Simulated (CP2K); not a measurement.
# ZrSe2 at PBE/DZVP: moving one setting at a time, part 2 of 2

Aim: start from a run with usual settings and see what each changed setting does to the results.

CP2K 2026.2. Earlier steps stand in the parts before.

## (6) Change: KPOINTS = 3x3x3

The COD entry's cell or inner coordinates are ideal or old and differ from later refinements, so a difference from it is no clean test against experiment.

run.inp

```
&GLOBAL
 PROJECT run
 RUN_TYPE ENERGY_FORCE
 PRINT_LEVEL LOW
&END GLOBAL
&FORCE_EVAL
 METHOD QS
 STRESS_TENSOR ANALYTICAL
 &DFT
  BASIS_SET_FILE_NAME BASIS_MOLOPT
  POTENTIAL_FILE_NAME GTH_POTENTIALS
  &QS
   EXTRAPOLATION USE_GUESS
  &END QS
  &MGRID
   CUTOFF 350
   REL_CUTOFF 50
  &END MGRID
  &XC
   &XC_FUNCTIONAL PBE
   &END XC_FUNCTIONAL
  &END XC
  &KPOINTS
   SCHEME MONKHORST-PACK 3 3 3
   SYMMETRY F
   FULL_GRID F
  &END KPOINTS
  &SCF
   ADDED_MOS 9
   EPS_SCF 1e-6
   MAX_SCF 80
   &DIAGONALIZATION
   &END DIAGONALIZATION
   &MIXING
    METHOD BROYDEN_MIXING
    ALPHA 0.3
   &END MIXING
   &SMEAR
    METHOD FERMI_DIRAC
    ELECTRONIC_TEMPERATURE [K] 232
   &END SMEAR
   &PRINT
    &ITERATION_INFO
    &END ITERATION_INFO
   &END PRINT
  &END SCF
  &PRINT
   &BAND_STRUCTURE
    FILE_NAME bands.bs
    ADDED_MOS 6
    &KPOINT_SET
     UNITS B_VECTOR
     SPECIAL_POINT 0.00000000 0.00000000 0.00000000
     NPOINTS 0
    &END KPOINT_SET
    &KPOINT_SET
     UNITS B_VECTOR
     SPECIAL_POINT 0.50000000 0.00000000 0.00000000
     NPOINTS 0
    &END KPOINT_SET
    &KPOINT_SET
     UNITS B_VECTOR
     SPECIAL_POINT 0.33333333 0.33333333 0.00000000
     NPOINTS 0
    &END KPOINT_SET
    &KPOINT_SET
     UNITS B_VECTOR
     SPECIAL_POINT 0.00000000 0.00000000 0.50000000
     NPOINTS 0
    &END KPOINT_SET
    &KPOINT_SET
     UNITS B_VECTOR
     SPECIAL_POINT 0.50000000 0.00000000 0.50000000
     NPOINTS 0
    &END KPOINT_SET
    &KPOINT_SET
     UNITS B_VECTOR
     SPECIAL_POINT 0.33333333 0.33333333 0.50000000
     NPOINTS 0
    &END KPOINT_SET
    &KPOINT_SET
     UNITS B_VECTOR
     SPECIAL_POINT -0.04166700 0.00520800 0.00000000
     NPOINTS 0
    &END KPOINT_SET
    &KPOINT_SET
     UNITS B_VECTOR
     SPECIAL_POINT 0.00000000 0.50000000 0.50000000
     NPOINTS 0
    &END KPOINT_SET
   &END BAND_STRUCTURE
  &END PRINT
 &END DFT
 &SUBSYS
  &CELL
   A 3.78938550 0.00000000 0.00000000
   B -1.89469275 3.28170411 0.00000000
   C -0.00000000 -0.00000000 6.18067824
  &END CELL
  &COORD
   SCALED
   Zr -0.00000000 -0.00000000 0.00000000
   Se 0.33333333 0.66666667 0.25374533
   Se 0.66666667 0.33333333 0.74625467
  &END COORD
  &KIND Zr
   BASIS_SET DZVP-MOLOPT-SR-GTH
   POTENTIAL GTH-PBE
  &END KIND
  &KIND Se
   BASIS_SET DZVP-MOLOPT-SR-GTH
   POTENTIAL GTH-PBE
  &END KIND
 &END SUBSYS
 &PRINT
  &STRESS_TENSOR
  &END STRESS_TENSOR
  &FORCES
  &END FORCES
 &END PRINT
&END FORCE_EVAL
```

Command:

```
$ cp2k.psmp -i run.inp
```

The log of the run (excerpt; [...] marks lines left out):

```text
[...]
 CP2K| version string:                                       CP2K version 2026.2
[...]
                             - Atoms:                                          3
[...]
                             - Spherical basis functions:                     52
[...]
 Number of electrons:                                                         24
[...]
     1 NoMix/Diag. 0.30E+00    0.3     2.06909403       -66.3517727371 -6.64E+01
[...]
    11 Broy./Diag. 0.30E+00    0.5     0.00000043       -66.1201233247 -8.32E-05
  *** SCF run converged in    11 steps ***
[...]
  Overlap energy of the core charge distribution:               0.00000000001888
  Self energy of the core charge distribution:               -126.25418965999854
  Core Hamiltonian energy:                                     28.04831856928548
  Hartree energy:                                              42.20051294225050
  Exchange-correlation energy:                                -10.11476510746662
  Electronic entropic energy:                                  -0.00000006877297
  Fermi energy:                                                 0.21258275198270
  Total energy:                                               -66.12012332468269
  Total energy (extrapolated to T->0):                        -66.12012329029621
[...]
 ENERGY| Total FORCE_EVAL ( QS ) energy [hartree]            -66.120116354447077
 FORCES| Atomic forces [hartree/bohr]
 FORCES|   Atom     x               y               z               |f|
 FORCES|      1  1.00405723E-14  2.47154248E-07 -9.91656595E-08   2.66306309E-07
 FORCES|      2  7.85620361E-09 -1.29389132E-07 -7.79385712E-04   7.79385722E-04
 FORCES|      3 -7.85634220E-09 -1.17809862E-07  7.79484913E-04   7.79484922E-04
 FORCES| Sum    -1.28548887E-13 -4.47466507E-11  3.62184691E-11
 FORCES| Total atomic force                                       5.75678450E-11
 STRESS| Analytical stress tensor [bar]
 STRESS|                        x                   y                   z
 STRESS|      x        3.08405965314E+04   7.14372586499E-02   1.10915573725E-02
 STRESS|      y        7.14372586499E-02   3.08406342425E+04   6.83366113208E-02
 STRESS|      z        1.10915573725E-02   6.83366113208E-02   1.63519510444E+04
 STRESS| 1/3 Trace                                             2.60110606061E+04
 STRESS| Determinant                                           1.55530528873E+13
[...]
```

Wall time 8.7 s (2 threads of AMD EPYC 9R45 (Zen 5), shared host); peak memory 0.32 GiB.

Against the reference run the gap moves by -0.07 eV and the energy by +76.1 meV/atom.

## (7) Change: KPOINTS = 7x7x7

Changes to run.inp since step 6:

```diff
@@ -23,3 +23,3 @@
   &KPOINTS
-   SCHEME MONKHORST-PACK 3 3 3
+   SCHEME MONKHORST-PACK 7 7 7
    SYMMETRY F
```

Command:

```
$ cp2k.psmp -i run.inp
```

The log of the run (excerpt; [...] marks lines left out):

```text
[...]
 CP2K| version string:                                       CP2K version 2026.2
[...]
                             - Atoms:                                          3
[...]
                             - Spherical basis functions:                     52
[...]
 Number of electrons:                                                         24
[...]
     1 NoMix/Diag. 0.30E+00    0.8     1.89103786       -66.3517727371 -6.64E+01
[...]
    11 Broy./Diag. 0.30E+00    1.0     0.00000034       -66.1298873632 -5.31E-05
  *** SCF run converged in    11 steps ***
[...]
  Overlap energy of the core charge distribution:               0.00000000001888
  Self energy of the core charge distribution:               -126.25418965999854
  Core Hamiltonian energy:                                     28.01754671266055
  Hartree energy:                                              42.21421951634858
  Exchange-correlation energy:                                -10.10746389824970
  Electronic entropic energy:                                  -0.00000003402000
  Fermi energy:                                                 0.20927998823276
  Total energy:                                               -66.12988736323952
  Total energy (extrapolated to T->0):                        -66.12988734622952
[...]
 ENERGY| Total FORCE_EVAL ( QS ) energy [hartree]            -66.129879332376518
 FORCES| Atomic forces [hartree/bohr]
 FORCES|   Atom     x               y               z               |f|
 FORCES|      1  1.04686082E-14  1.87316556E-08 -8.10540019E-08   8.31903008E-08
 FORCES|      2  7.95801209E-09 -3.04135504E-08  2.49029879E-03   2.49029879E-03
 FORCES|      3 -7.95805804E-09  1.16690142E-08 -2.49021771E-03   2.49021771E-03
 FORCES| Sum    -3.54791063E-14 -1.28806061E-11  2.62036113E-11
 FORCES| Total atomic force                                       2.91982965E-11
 STRESS| Analytical stress tensor [bar]
 STRESS|                        x                   y                   z
 STRESS|      x        1.21080997519E+04   6.92528280352E-02   1.10350984315E-02
 STRESS|      y        6.92528280352E-02   1.21077187847E+04   4.74295467603E-02
 STRESS|      z        1.10350984315E-02   4.74295467603E-02   2.33081427289E+04
 STRESS| 1/3 Trace                                             1.58413204218E+04
 STRESS| Determinant                                           3.41700791260E+12
[...]
```

Run time: 14 s. Hardware: 2 threads of AMD EPYC 9R45 (Zen 5), shared host; peak memory 0.35 GiB.

Against the reference run the gap moves by +0.02 eV and the energy by -12.4 meV/atom.

## (8) Change: BASIS_SET = DZVP-MOLOPT-GTH

Changes to run.inp since step 7:

```diff
@@ -23,3 +23,3 @@
   &KPOINTS
-   SCHEME MONKHORST-PACK 7 7 7
+   SCHEME MONKHORST-PACK 5 5 3
    SYMMETRY F
@@ -106,3 +106,3 @@
   &KIND Zr
-   BASIS_SET DZVP-MOLOPT-SR-GTH
+   BASIS_SET DZVP-MOLOPT-GTH
    POTENTIAL GTH-PBE
@@ -110,3 +110,3 @@
   &KIND Se
-   BASIS_SET DZVP-MOLOPT-SR-GTH
+   BASIS_SET DZVP-MOLOPT-GTH
    POTENTIAL GTH-PBE
```

Command:

```
$ cp2k.psmp -i run.inp
```

The log of the run:

```text
[... start of the log left out ...]
 GLOBAL| Force Environment number                                              1
 GLOBAL| Cholesky decomposition library                                ScaLAPACK
 GLOBAL| Direct generalized diagonalization requested                          F
 GLOBAL| Matrix multiplication library                                 ScaLAPACK

 GENERATE|  Preliminary Number of Bonds generated:                             0
 GENERATE|  Achieved consistency in connectivity generation.

 *******************************************************************************
 *   ___                                                                       *
 *  /   \                                                                      *
 * [ABORT]                                                                     *
 *  \___/   The requested basis set <DZVP-MOLOPT-GTH> for element <ZR> was not *
 *    |                 found in the basis set files <BASIS_MOLOPT>            *
 *  O/|                                                                        *
 * /| |                                                                        *
 *******************************************************************************

 ===== Routine Calling Stack =====

            3 read_qs_kind
            2 create_qs_kind_set
            1 CP2K
--------------------------------------------------------------------------
MPI_ABORT was invoked on rank 0 in communicator MPI_COMM_WORLD
  Proc: [[56365,0],0]
  Errorcode: 1

NOTE: invoking MPI_ABORT causes Open MPI to kill all MPI processes.
You may or may not see output from other processes, depending on
exactly when Open MPI kills them.
--------------------------------------------------------------------------
```

Wall time 0.75 s (2 threads of AMD EPYC 9R45 (Zen 5), shared host); peak memory 0.17 GiB.

The program refused the job.

## (9) Results

What follows sums up all 2 parts.

| change | ends | gap (eV) | energy (meV/atom) | pressure (GPa) | time |
| --- | --- | --- | --- | --- | --- |
| none | converged | 0.29 | 0 | 1.8 | 8.8 s |
| XC_FUNCTIONAL = BP | converged | 0.00 | – | +0.4 | 12 s |
| EPS_SCF = 1e-9 | converged | 0.00 | 0.0 | 0.0 | 13 s |
| ALPHA = 0.6 | converged | 0.00 | 0.0 | 0.0 | 8.3 s |
| KPOINTS = 3x3x3 | converged | -0.07 | +76.1 | +0.8 | 8.7 s |
| KPOINTS = 7x7x7 | converged | +0.02 | -12.4 | -0.2 | 14 s |
| BASIS_SET = DZVP-MOLOPT-GTH | refused | – | – | – | 0.75 s |

The first row holds values, the others changes from it. Keys are the program's: temperature in eV (tblite) or K (CP2K), cutoffs in Ry, CUTOFP in Å. Among the numerical settings, KPOINTS = 3x3x3 moves the energy most (+76.1 meV/atom). 1 of the 6 changes gave no result. The runs test settings. The reference's gap and pressure are those of this cheap level and cell, not checked here against a higher level, and such methods can miss a gap or a metal outright.
